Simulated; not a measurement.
## Where the states of LiZn lie

```cif
data_structure
_symmetry_space_group_name_H-M 'Fd-3m:1'
_symmetry_Int_Tables_number 227
_cell_length_a 6.2220
_cell_length_b 6.2220
_cell_length_c 6.2220
_cell_angle_alpha 90.000
_cell_angle_beta 90.000
_cell_angle_gamma 90.000
_cell_volume 240.87
loop_
_atom_site_label
_atom_site_type_symbol
_atom_site_symmetry_multiplicity
_atom_site_Wyckoff_symbol
_atom_site_fract_x
_atom_site_fract_y
_atom_site_fract_z
_atom_site_occupancy
Li1 Li 8 a 0.50000 0.00000 0.50000 1
Zn1 Zn 8 b 0.00000 0.00000 0.50000 1
```

The runs use the primitive cell with vectors (0.000, 3.111, 3.111), (3.111, 0.000, 3.111), (3.111, 3.111, 0.000) Å, to which the k mesh refers.

It takes space group Fd-3m (No. 227, cubic). The conventional cell has a = 6.222 Å, b = 6.222 Å, c = 6.222 Å, α = 90.00°, β = 90.00°, γ = 90.00°. Around Li (site symmetry -43m) lie 4 Li at 2.69 Å and 4 Zn at 2.69 Å. Zn (site symmetry -43m) has 4 Li at 2.69 Å and 4 Zn at 2.69 Å as nearest neighbours.

The cell is COD entry 1539532, as deposited and not checked against the literature; nothing was relaxed. It is an old determination, and later ones may differ.

All numbers below come from an electronic-structure code, DFT, PBE, all-electron LAPW, scalar-relativistic.

Numerical set-up: a Γ-centred 9×9×9 k mesh, Fermi–Dirac smearing of 0.08 eV, basis error target 0.5 meV/atom, no spin polarisation.

States per eV and cell, averaged over 0.6 eV, from -5.8 to 3.0 eV, with energies (bin centres) from the Fermi level; empty bins are left out. 

```json
{"E (eV)": "-5.6", "total": "0.95"}
{"E (eV)": "-5.0", "total": "0.93"}
{"E (eV)": "-4.4", "total": "0.46"}
{"E (eV)": "-3.8", "total": "0.23"}
{"E (eV)": "-3.2", "total": "1.34"}
{"E (eV)": "-2.6", "total": "0.61"}
{"E (eV)": "-2.0", "total": "0.43"}
{"E (eV)": "-1.4", "total": "1.34"}
{"E (eV)": "-0.8", "total": "1.58"}
{"E (eV)": "-0.2", "total": "1.41"}
{"E (eV)": "0.4", "total": "1.16"}
{"E (eV)": "1.0", "total": "0.89"}
{"E (eV)": "1.6", "total": "0.58"}
{"E (eV)": "2.2", "total": "0.28"}
{"E (eV)": "2.8", "total": "0.94"}
```

Cost: the run behind this (4 atoms in its input) took 38 s on one thread (processor not recorded). The program was a development build.
